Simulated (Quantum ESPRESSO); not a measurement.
Crystal: InP.

```
In P
1.0
     4.16811    0.00000    0.00000
    -2.08406    3.60969    0.00000
     0.00000    0.00000    6.83999
In P
2 2
Direct
  0.33333 0.66667 0.00020
  0.66667 0.33333 0.50020
  0.33333 0.66667 0.37480
  0.66667 0.33333 0.87480
```

Measurements of this composition are mostly on another form, of space group No. 216.

* Program: Quantum ESPRESSO 7.5
* Task: single point
* Functional: PBE
* Potentials or basis: SSSP 1.3 efficiency PBE
* Cutoff: 748 eV
* Density cutoff: 5987 eV
* k mesh: 7 × 7 × 4
* Occupations: fermi-dirac, width 0.05 eV
* Spin: no spin polarisation

On this cell: pressure 1.8 GPa; largest force under 0.003 eV/Å; band gap on the k mesh 0.66 eV, direct.

The same run follows on a disturbed copy (atoms moved at random, drawn with an rms of 0.05 Å):

```
CELL_PARAMETERS angstrom
4.16811 0.00000 0.00000
-2.08406 3.60969 0.00000
0.00000 0.00000 6.83999
ATOMIC_POSITIONS crystal
In 0.32242 0.66394 0.01045
In 0.66149 0.32268 0.50119
P 0.34331 0.66475 0.37255
P 0.67453 0.34540 0.87668
```

Task: What does the disturbed cell give?

Result: The energy moves by +15.5 meV/atom; pressure 1.9 GPa; largest force 0.934 eV/Å; band gap on the k mesh 0.56 eV, direct.

Forces in eV/Å, atoms in the order of the input:
```
In   0.377  0.372 -0.769
In   0.319  0.245  0.121
P   -0.325 -0.210  0.618
P   -0.371 -0.407  0.031
```

Stress tensor (GPa, compression positive):
```
 1.61 -0.04  0.80
-0.04  1.06  0.63
 0.80  0.63  3.17
```

Caveats: spin-orbit coupling is left out, which moves the levels of the heavy elements.

Time and hardware: of two timed runs behind this (PBE single point; inputs of 4 atoms), the shorter took 74 s of wall time and the longer 3.5 min, on one thread of Arm Neoverse V2. Launch command of the longer: `OMP_NUM_THREADS=1 pw.x -in pw.in > pw.out`. The hosts were shared, so the times are rough.
